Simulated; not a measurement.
Wires are cut from relaxed bulk InP (P6_3mc, not its usual structure, 26.45 Å³/atom, gap on the mesh 0.50 eV); atoms and period are relaxed, and energies count from that bulk.

Method: DFT PBE, scalar-relativistic, plane waves, PAW.

Settings: cutoff 420 eV, Γ-centred mesh 1×1×5 on the computed 14-atom cell, Gaussian smearing of 0.05 eV; collinear spin from starting moments 0.3 0.3 0.3 0.3 0.3 0.3 0.3 0.3 0.3 0.3 0.3 0.3 0.3 0.3 μB.

Start ([001] wire, 14 host atoms a period):

```
CELL_PARAMETERS angstrom
15.30000 0.00000 0.00000
0.00000 14.20000 0.00000
0.00000 0.00000 6.90505
ATOMIC_POSITIONS crystal
In 0.43127 0.32898 0.50017
In 0.29381 0.58551 0.50017
In 0.56873 0.58551 0.50017
In 0.29381 0.41449 0.00017
In 0.56873 0.41449 0.00017
In 0.43127 0.67102 0.00017
In 0.70619 0.67102 0.00017
P 0.43127 0.32898 0.87483
P 0.29381 0.58551 0.87483
P 0.56873 0.58551 0.87483
P 0.29381 0.41449 0.37483
P 0.56873 0.41449 0.37483
P 0.43127 0.67102 0.37483
P 0.70619 0.67102 0.37483
```

**Question.** What does the relaxation give?

**Answer.** The free energy falls by 260 meV/atom.

| Property | Result |
| --- | --- |
| excess energy (eV per host atom) | 0.490 |
| line energy (eV/Å) | 1.021 |
| period (Å) | 6.715 |
| gap on the mesh (eV) | 0.64 |
| highest filled level or Fermi level under vacuum (eV) | 4.98 |
| size of the moment (μB per cell) | 0.00 |

Relaxed structure:
```
In P
1.0
    15.30000    0.00000    0.00000
     0.00000   14.20000    0.00000
     0.00000    0.00000    6.71508
In P
7 7
Direct
  0.43751 0.36623 0.49848
  0.32678 0.57268 0.49845
  0.57293 0.58816 0.45320
  0.31976 0.43068 0.00252
  0.54207 0.41689 0.01780
  0.41993 0.64489 0.01774
  0.67356 0.65066 0.06630
  0.42879 0.31095 0.85936
  0.27809 0.59227 0.85936
  0.56184 0.58117 0.84292
  0.28461 0.40872 0.36878
  0.58905 0.40577 0.37302
  0.43436 0.69433 0.37298
  0.71835 0.67867 0.39409
```

An odd mesh misses points on the zone edge, so a gap read on it can be too wide.

Each run keeps its start's symmetry and one magnetic start, so lower states can exist.

Time: 13 min on 4 threads of Arm Neoverse V1, on a shared host, peak memory 2.8 GiB.